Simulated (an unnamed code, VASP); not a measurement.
# Cross-check of B17P18 (V_B) between VASP and the unnamed code, part 2 of 2

One calculation is typed for both programs; each brings its own data sets. How far apart do they land? Of the first pair: The structure shown is the start of the unnamed-code relaxation below; VASP solves that cell, so the two are compared at the walk's first step.

VASP 6.6.1 and the unnamed code.

So far: The structure; the unnamed code: relaxation, r2SCAN; VASP: single point, r2SCAN, start cell, pair 1.

### 4. Comparison

Known differences besides the potentials themselves: VASP keeps PBE cores, the unnamed code makes them for the functional; fixed occupations in the unnamed code, narrow Gaussian smearing in VASP; the cutoff is 500 eV in the unnamed code and 460 eV in VASP (PREC = Accurate, projectors in real space). Total energies have different zeros and are not compared.

Forces on 10 of the 35 atoms, those with the largest forces and the largest differences (eV/Å; atoms numbered as in POSCAR):

| atom | unnamed code x, y, z | VASP x, y, z |
| --- | --- | --- |
| B1 | -0.329, 1.208, -1.130 | -0.327, 1.207, -1.126 |
| B17 | 1.453, -0.210, 0.229 | 1.446, -0.211, 0.232 |
| P19 | 0.225, 0.573, 0.467 | 0.187, 0.554, 0.441 |
| P21 | -0.035, 1.331, 1.013 | -0.027, 1.329, 1.011 |
| P22 | 0.358, -0.293, -0.785 | 0.390, -0.314, -0.768 |
| P23 | -1.518, 0.240, -0.062 | -1.520, 0.232, -0.064 |
| P26 | 0.424, -1.546, 0.676 | 0.420, -1.543, 0.678 |
| P28 | -0.054, -0.865, -0.867 | -0.087, -0.828, -0.847 |
| P31 | -0.354, 1.316, 0.660 | -0.353, 1.305, 0.663 |
| P33 | -1.118, -1.365, -0.034 | -1.115, -1.355, -0.031 |

The forces differ by 10 meV/Å r.m.s., which is 1.6 % of the r.m.s. force of 0.653 eV/Å (both taken over all components). The cell carries a charge of -1 e against a uniform background, so its pressure also hangs on how the neutralising background is counted, and in a defect's cell a gap may be the spacing between its levels.

### 5. The unnamed code: relaxation, r2SCAN

The two programs are compared at the cell with which this relaxation starts, whose forces are those of its first step.

The structure compared here is the start of the unnamed-code relaxation; VASP solves that cell, so the two are compared at the walk's first step.

input.yaml reads:

```yaml
crystal:
  lattice:
    - [0.0, 2.26818541, 2.26818541]
    - [2.26818541, 0.0, 2.26818541]
    - [2.26818541, 2.26818541, 0.0]
  atoms:
    - { symbol: B, position: [0.0, 0.0, 0.0] }
    - { symbol: P, position: [0.75, 0.75, 0.75] }
  supercell: [2, 3, 3]
  defects: [{ vacancy: 28 }]
basis:
  ecutwfc: 500
  xc_grid: 2
hamiltonian:
  xc: r2scan
  pseudopotentials: { kind: paw, paw: { folder: soft_1 } }
kpoints:
  mp_grid: { grid: [1, 1, 1], shift: [0.25, 0.25, 0.25] }
magnetization:
  spin_polarized: true
  initial_magnetization: 3
  spin_locking: { lock_magnetization: hard }
scf:
  occupations: { method: fixed }
  max_iter: 60
output:
  forces: true
  charged_corrections: { epsilon: 9.31, static_epsilon: 9.42 }
relax:
  f_tol: 0.02
  max_steps: 80
  random_displacement: { amplitude: 0.05, seed: 4730 }
checkpoint:
  write: "../q0_M3.relax.run"
  compress: false
  write_wavefunctions: true
  write_every: 100000
```

Command:

```sh
$ dft run input.yaml --threads 8 --pin off --max-ram 15073MiB --backend cpu --events-out ev --progress --plain --runs-dir out
```

Numbers of over 12 decimals in the logs are rounded to 6 here.

The log of the run:

```text
Warning: This run holds its total moment fixed (magnetization.spin_locking.lock_magnetization: hard) and mixes its density by anderson or broyden (scf.mixing.algorithm, typed or taken by auto). Slabs with a fixed moment have converged under broyden above another state at the same moment, at the default mixing steps and at smaller ones, and under scf.lower_state_search: standard, light or off a state that such a mixer [...]
[...]
Crystal: 35 atoms, lattice volume = 420.086 Å³
[...]
- { symbol: B, position: [0.496818, 0.335159, 0.335388] }
[...]
- { symbol: P, position: [0.874192, 0.583001, 0.917011423878] }
    - { symbol: B, position: [0.496544, 0.667563, 0.00144812] }
    - { symbol: P, position: [0.873248, 0.916644, 0.250625] }
    - { symbol: B, position: [0.497241, 0.667839, 0.334016] }
    - { symbol: P, position: [0.873179, 0.917503, 0.583775] }
    - { symbol: B, position: [0.495992, 0.667310, 0.668457] }
    - { symbol: P, position: [0.873521, 0.916171, 0.917451] }
[key lines of the parts left out:]
Free energy (F): -16338.931298 eV
Fermi energy:    9.385881 (↑ 9.385881, ↓ 8.249606) eV
```

The job ended after 15 s (8 threads of Intel Xeon 6975P-C (Granite Rapids), shared host; peak memory 1.2 GiB).

### 6. VASP: single point, r2SCAN, start cell, pair 2

The same cell, functional and mesh now go to VASP, with its own data sets.

INCAR reads:

```
SYSTEM = B17P18
PREC = Accurate
ENCUT = 460
EDIFF = 1E-06
NELM = 200
ISMEAR = 0
SIGMA = 0.01
LREAL = Auto
ALGO = Normal
METAGGA = R2SCAN
LASPH = .TRUE.
NBANDS = 96
ISPIN = 2
MAGMOM = -0 -0 0.02 0.02 0.02 0.04 0 -0 0.02 0.03 -0 0.03 0.03 0.03 0 0.03 0.03 0.05 0.23 0.18 0 0.18 0 0.04 0.05 0 0.03 0.19 0.01 0.01 0.01 0 0.01 0.03 0.01
LORBIT = 11
LWAVE = .FALSE.
LCHARG = .FALSE.
ISIF = 2
ISYM = 0
NUPDOWN = 3
GGA_COMPAT = .FALSE.
LMIXTAU = .TRUE.
```

POSCAR reads:

```
B17P18
1.0
    0.0000000000      4.5363708171      4.5363708171
    6.8045562257      0.0000000000      6.8045562257
    6.8045562257      6.8045562257      0.0000000000
B P
17 18
Direct
    0.9930072956      0.9998494391      0.0056201314
    0.0081807686      0.9954561328      0.3341406735
    0.9923642706      0.9984838835      0.6713766994
    0.9926500718      0.3344851486      0.0051628642
    0.9996133473      0.3296394248      0.3393386612
    0.9924425270      0.3313739244      0.6705432873
    0.9931753815      0.6664461060      0.9990785586
    0.9961843948      0.6724669248      0.3296341342
    0.0002626549      0.6630946017      0.6725742794
    0.5021220909      0.9967413011      0.9964682487
    0.4926574767      0.0035917111      0.3368382778
    0.4960679122      0.0041192988      0.6621078364
    0.5023276517      0.3301146211      0.0052963777
    0.4994237886      0.3367103488      0.3361936362
    0.4907187022      0.6700913107      0.0010954425
    0.4938974547      0.6682454886      0.3305874660
    0.4908427000      0.6703179970      0.6674560911
    0.3689096565      0.2549374188      0.2470369770
    0.3758200263      0.2502398310      0.5881037451
    0.3694278020      0.2542651486      0.9196967873
    0.3801203803      0.5787513350      0.2537984760
    0.3696094450      0.5858466545      0.5880074126
    0.3748681641      0.5878302519      0.9179293686
    0.3741249489      0.9109148774      0.2526659260
    0.3729184778      0.9174359492      0.5785787301
    0.3719170165      0.9170348944      0.9126005127
    0.8797743088      0.2494270668      0.2442157056
    0.8667479266      0.2536917828      0.5821812428
    0.8735302205      0.2555411319      0.9119441142
    0.8672537274      0.5865163528      0.2537500526
    0.8753185443      0.5819526459      0.5889849929
    0.8796824953      0.5863497732      0.9164534458
    0.8705441330      0.9130219215      0.2555440711
    0.8776860756      0.9189371493      0.5856262139
    0.8659004430      0.9168879341      0.9194137417
```

KPOINTS reads:

```
Points of the shifted mesh
1
Reciprocal
 0.2500000000  0.2500000000  0.2500000000 1
```

PAW data sets: B and P (PBE family, release 64).

Command:

```sh
$ mpirun -np 4 vasp_std
```

The log of the run:

```text
[banner, memory and clock lines left out]
running    4 mpi-ranks, on    1 nodes
[...]
[... a notice as in an earlier step ...]

 LDA part: xc-table for (None), standard interpolation
 POSCAR, INCAR and KPOINTS ok, starting setup
[...]
entering main loop
       N       E                     dE             d eps       ncg     rms          rms(c)
DAV:   1     0.331171847477E+03    0.33117E+03   -0.59276E+04   384   0.122E+03
DAV:   2    -0.289719468478E+03   -0.62089E+03   -0.58719E+03   464   0.216E+02
DAV:   3    -0.330165899875E+03   -0.40446E+02   -0.39875E+02   488   0.520E+01
DAV:   4    -0.330918393029E+03   -0.75249E+00   -0.74743E+00   488   0.780E+00
[...]
DAV:  17    -0.298354715272E+03   -0.98066E-05   -0.38685E-06   408   0.839E-03    0.608E-03
DAV:  18    -0.298354716484E+03   -0.12117E-05   -0.57807E-07   240   0.259E-03    0.259E-03
DAV:  19    -0.298354717338E+03   -0.85427E-06   -0.25000E-07   240   0.182E-03
   1 F= -.29835472E+03 E0= -.29835472E+03  d E =-.355141E-13  mag=     3.0000
```

From OUTCAR (step 6):

```text
  Total      -11.6872572      3.1327391      5.2457149     -1.6679085      1.6004530     -3.6966017
  in kB      -44.5743507     11.9480395     20.0067758     -6.3612818      6.1040114    -14.0985705
  external PRESSURE =      -4.2065118 kB  Pullay stress =       0.0000000 kB

 POSITION                                       TOTAL-FORCE (eV/Angst)
 -----------------------------------------------------------------------------------
      6.84177      4.54289     11.30818         0.025053     -0.489622      0.382525
      9.04732      2.31079      6.81075         0.773311     -0.785583     -0.384589
     11.36266      9.07015     11.29597         0.583089      0.003326      0.795062
      2.31115      4.53816      6.77905        -0.620776     -0.811608      1.164760
      4.55210      6.84367      6.77767         0.162637     -1.452071      0.467253
      6.81760      9.06484      6.75694         0.096690     -0.418017      0.805844
     11.33316     11.30370      9.04028         1.244478      1.109277      0.765826
      6.81885      6.76208      9.09490         0.142496      1.478992     -0.904543
      9.08863      4.57776      4.51326         0.314309     -0.449754      0.467139
     13.56291      9.05834      9.06019         1.176314     -0.553729     -0.247385
      2.31648      4.52691      2.25932        -0.671169     -0.450042      0.145102
      4.53338      6.75570      2.27838         0.102369      0.681715     -0.236633
      2.28232      2.31478      4.52503         0.237538     -1.575025      0.771317
      4.57881      4.55322      4.55674        -0.466956      0.298831     -0.554466
[...]
-----------------------------------------------------------------------------------
    total drift:                               -0.009171      0.007711      0.011823

  FREE ENERGIE OF THE ION-ELECTRON SYSTEM (eV)
  ---------------------------------------------------
  free  energy   TOTEN  =      -298.3547173382 eV

  energy  without entropy=     -298.3547173382  energy(sigma->0) =     -298.35471734

 magnetization (x)
# of ion       s       p       d       tot
------------------------------------------
    1       -0.000  -0.001   0.000  -0.002
    2       -0.001  -0.002   0.000  -0.003
    3        0.001   0.022   0.000   0.023
    4        0.001   0.020   0.000   0.021
    5        0.001   0.013   0.000   0.014
    6        0.010   0.043   0.000   0.054
    7        0.000   0.003   0.000   0.003
    8       -0.000  -0.001   0.000  -0.001
    9        0.001   0.017   0.000   0.018
   10        0.002   0.032   0.000   0.034
   11       -0.001  -0.002   0.000  -0.004
   12        0.003   0.035   0.000   0.037
   13        0.003   0.029   0.000   0.033
[...]
--------------------------------------------------
tot          0.209   1.542   0.000   1.751

[... 2 parts as in an earlier step ...]

[... 1 further part left out ...]
[key lines of the parts left out:]
E-fermi :   6.6645
```

The run ends at a pressure of -0.42 GPa, with forces up to 1.9 eV/Å.

### 7. Side by side

What differs besides the data sets and the points named for the pairs above, as far as they apply: VASP starts from the moments at which the unnamed code ended. Total energies have different zeros and are not compared.

Forces on 10 of the 35 atoms, those with the largest forces and the largest differences (eV/Å; atoms numbered as in POSCAR):

| atom | unnamed code x, y, z | VASP x, y, z |
| --- | --- | --- |
| B7 | 1.245, 1.112, 0.767 | 1.244, 1.109, 0.766 |
| B8 | 0.140, 1.483, -0.904 | 0.142, 1.479, -0.905 |
| B13 | 0.241, -1.572, 0.769 | 0.238, -1.575, 0.771 |
| P19 | -0.538, -0.648, 0.057 | -0.571, -0.675, 0.026 |
| P21 | 0.018, -1.793, 0.100 | 0.024, -1.788, 0.105 |
| P22 | -0.780, -0.580, 0.478 | -0.744, -0.605, 0.508 |
| P27 | 0.938, 1.165, -1.001 | 0.933, 1.163, -0.994 |
| P28 | -0.263, 0.947, -0.540 | -0.295, 0.972, -0.507 |
| P29 | -0.025, 1.429, -1.193 | -0.021, 1.425, -1.197 |
| P32 | -0.364, -0.615, -1.751 | -0.364, -0.617, -1.745 |

The forces differ by 11 meV/Å r.m.s., which is 1.5 % of the r.m.s. force of 0.753 eV/Å (both taken over all components). Moments aren't recorded for both runs of this pair, so they may hold unlike magnetic states.

### 8. The unnamed code: relaxation, r2SCAN

This run makes the geometry at which the two programs are then compared.

The structure compared here is the end of the unnamed-code relaxation.

This is the run of step 5 again, met here at its other cell.

### 9. VASP: single point, r2SCAN, relaxed atoms in a fixed cell, pair 3

The same cell, functional and mesh now go to VASP, with its own data sets.

INCAR is that of step 6.

POSCAR reads:

```
B17P18
1.0
    0.0000000000      4.5363708200      4.5363708200
    6.8045562300      0.0000000000      6.8045562300
    6.8045562300      6.8045562300      0.0000000000
B P
17 18
Direct
    0.9959656380      0.0012030625      0.0019859344
    0.9958388946      0.0013711467      0.3353072091
    0.9941030033      0.0018639819      0.6688479596
    0.9977840712      0.3341459845      0.0013890643
    0.9941771702      0.3348935570      0.3358293782
    0.9942501469      0.3353490190      0.6694149089
    0.9971418799      0.6674895676      0.0015221353
    0.9960163503      0.6679922671      0.3352493188
    0.9977679241      0.6674247338      0.6681611622
    0.4972415560      0.9999863754      0.0018602585
    0.4954411828      0.0016335228      0.3355684301
    0.4967490624      0.0014653574      0.6691353048
    0.4960001565      0.3345314172      0.0012580018
    0.4968178661      0.3351586281      0.3353882171
    0.4965438190      0.6675628319      0.0014481231
    0.4972405804      0.6678387978      0.3340161988
    0.4959921935      0.6673096723      0.6684571288
    0.3716615491      0.2498880875      0.2519686452
    0.3733992806      0.2487479253      0.5827075064
    0.3713868618      0.2470974495      0.9239775172
    0.3733609538      0.5836054675      0.2501751501
    0.3713801440      0.5898769149      0.5811125324
    0.3738252161      0.5827202421      0.9166693119
    0.3724072403      0.9171100466      0.2510930495
    0.3716017423      0.9180352835      0.5838290857
    0.3732983551      0.9162756776      0.9175454926
    0.8732253315      0.2498267370      0.2514660290
    0.8739277907      0.2503398048      0.5842726260
    0.8739385372      0.2493704946      0.9179271012
    0.8735282711      0.5834813302      0.2501940794
    0.8739394108      0.5838948705      0.5834058368
    0.8741923260      0.5830009470      0.9170114239
    0.8732477983      0.9166443866      0.2506247484
    0.8731794077      0.9175027242      0.5837747680
    0.8735205571      0.9161712721      0.9174507183
```

KPOINTS is that of step 6.

Command:

```sh
$ mpirun -np 4 vasp_std
```

The log of the run:

```text
[... set-up lines as in an earlier step ...]
 entering main loop
       N       E                     dE             d eps       ncg     rms          rms(c)
DAV:   1     0.330590707429E+03    0.33059E+03   -0.59303E+04   384   0.122E+03
DAV:   2    -0.290813104220E+03   -0.62140E+03   -0.58764E+03   464   0.216E+02
DAV:   3    -0.330864643140E+03   -0.40052E+02   -0.39403E+02   480   0.519E+01
DAV:   4    -0.331827025418E+03   -0.96238E+00   -0.95567E+00   488   0.823E+00
[...]
DAV:  16    -0.299356868364E+03    0.28012E-05   -0.12499E-05   416   0.130E-02    0.731E-03
DAV:  17    -0.299356872987E+03   -0.46232E-05   -0.16301E-06   296   0.565E-03    0.501E-03
DAV:  18    -0.299356873419E+03   -0.43175E-06   -0.28892E-07   240   0.188E-03
   1 F= -.29935687E+03 E0= -.29935687E+03  d E =-.492541E-23  mag=     3.0000
```

Parts of OUTCAR (step 9):

```text
  Total      -12.6757074      4.2408921      4.2260401     -3.2534943     -0.3379384     -3.2714605
  in kB      -48.3442281     16.1744547     16.1178102    -12.4085912     -1.2888725    -12.4771127
  external PRESSURE =      -5.3506544 kB  Pullay stress =       0.0000000 kB

 POSITION                                       TOTAL-FORCE (eV/Angst)
 -----------------------------------------------------------------------------------
      0.02170      4.53158      4.52626         0.001628     -0.001051      0.006069
      2.29095      6.79911      4.52682         0.006958      0.002981      0.000139
      4.56390      9.06083      4.52230         0.007510     -0.000616     -0.000154
      2.28317      4.53577      6.80003        -0.000361     -0.001677      0.004268
      4.56397      6.79513      6.78876         0.005386     -0.003193     -0.000332
      6.83697      9.06536      6.79219         0.004173     -0.003526      0.003789
      4.55233      4.53376      9.06538        -0.001679     -0.001698      0.002628
      6.82661      6.79952      9.06369        -0.001942      0.000391     -0.000941
      9.08807      9.07279      9.06777        -0.004809      0.001328     -0.004870
      6.81712      2.26833      9.06014         0.000837     -0.004945      0.010024
      2.29451      4.53090      2.25862         0.004786      0.004130      0.002109
      4.56314      6.80661      2.26341         0.003570      0.002242      0.005100
      2.28490      2.25860      4.52638        -0.003212     -0.003141      0.002161
      4.56277      4.53592      4.53436         0.010147      0.004878      0.003423
[...]
-----------------------------------------------------------------------------------
    total drift:                               -0.011503      0.017301      0.000724

  FREE ENERGIE OF THE ION-ELECTRON SYSTEM (eV)
  ---------------------------------------------------
  free  energy   TOTEN  =      -299.3568734191 eV

  energy  without entropy=     -299.3568734191  energy(sigma->0) =     -299.35687342

 magnetization (x)
# of ion       s       p       d       tot
------------------------------------------
    1       -0.001  -0.002   0.000  -0.003
    2       -0.001  -0.003   0.000  -0.004
    3        0.001   0.015   0.000   0.015
    4        0.001   0.015   0.000   0.015
    5        0.001   0.015   0.000   0.015
    6        0.008   0.037   0.000   0.045
    7       -0.000   0.001   0.000   0.000
    8       -0.001  -0.002   0.000  -0.003
    9        0.001   0.015   0.000   0.015
   10        0.001   0.029   0.000   0.030
   11       -0.001  -0.003   0.000  -0.004
   12        0.002   0.031   0.000   0.033
   13        0.003   0.027   0.000   0.030
[...]
--------------------------------------------------
tot          0.199   1.539   0.000   1.738

[... 1 part as in an earlier step ...]

[... 2 further parts left out ...]
[key lines of the parts left out:]
E-fermi :   6.5707
```

The run ends at a pressure of -0.54 GPa, with forces up to 0.049 eV/Å.

### 10. Side by side

What differs besides the data sets and the points named for the pairs above, as far as they apply: site moments are counted in spheres of each program's own size. Total energies have different zeros and are not compared.

Both answers:

| quantity | unnamed code | VASP | difference |
| --- | --- | --- | --- |
| total moment, fixed by the input (μB) | 3.00 | 3.00 | 0.00 |
| moment on P19 (μB) | 0.23 | 0.33 | -0.10 |
| moment on P28 (μB) | 0.19 | 0.27 | -0.08 |
| moment on P20 (μB) | 0.18 | 0.27 | -0.09 |
| moment on P22 (μB) | 0.18 | 0.27 | -0.09 |
| moment on P18 (μB) | 0.05 | 0.07 | -0.02 |
| moment on P25 (μB) | 0.05 | 0.07 | -0.02 |
| moment on P24 (μB) | 0.04 | 0.05 | -0.01 |

The largest component of a force difference here is 30 meV/Å.

### 11. What came out

- r.m.s. force difference (single point, r2SCAN, start cell, pair 1): 1.6 % of the r.m.s. force
- r.m.s. force difference (single point, r2SCAN, start cell, pair 2): 1.5 % of the r.m.s. force
- difference in moment on P19 (single point, r2SCAN, relaxed atoms in a fixed cell, pair 3): -0.10 μB
- r.m.s. force difference (single point, r2SCAN, relaxed atoms in a fixed cell, pair 3): 9.3 meV/Å

What this shows: The r.m.s. force difference is 9.3 meV/Å (single point, r2SCAN, relaxed atoms in a fixed cell, pair 3), within the 12 meV/Å picked in this series as the mark of a large difference. 5 further pairs of this series are not shown here. Such differences can come from data sets, numerical settings and the points named under the comparisons, not from the functional's error against experiment.

[Lines on the potential files, build, host, timing and source positions are cut from VASP's logs without a mark.]

[Logs are printed without paths, hosts, clocks, repeated set-up lines and the standing remarks that a program may print on its own settings, such as how far it seeks lower states.]

[Hosts, paths, dates, database ids (printed as entryN), source tags and the programs' standing remarks are cut or masked in the printed files.]

[VASP runs that did not converge can be left out without a line of their own.]
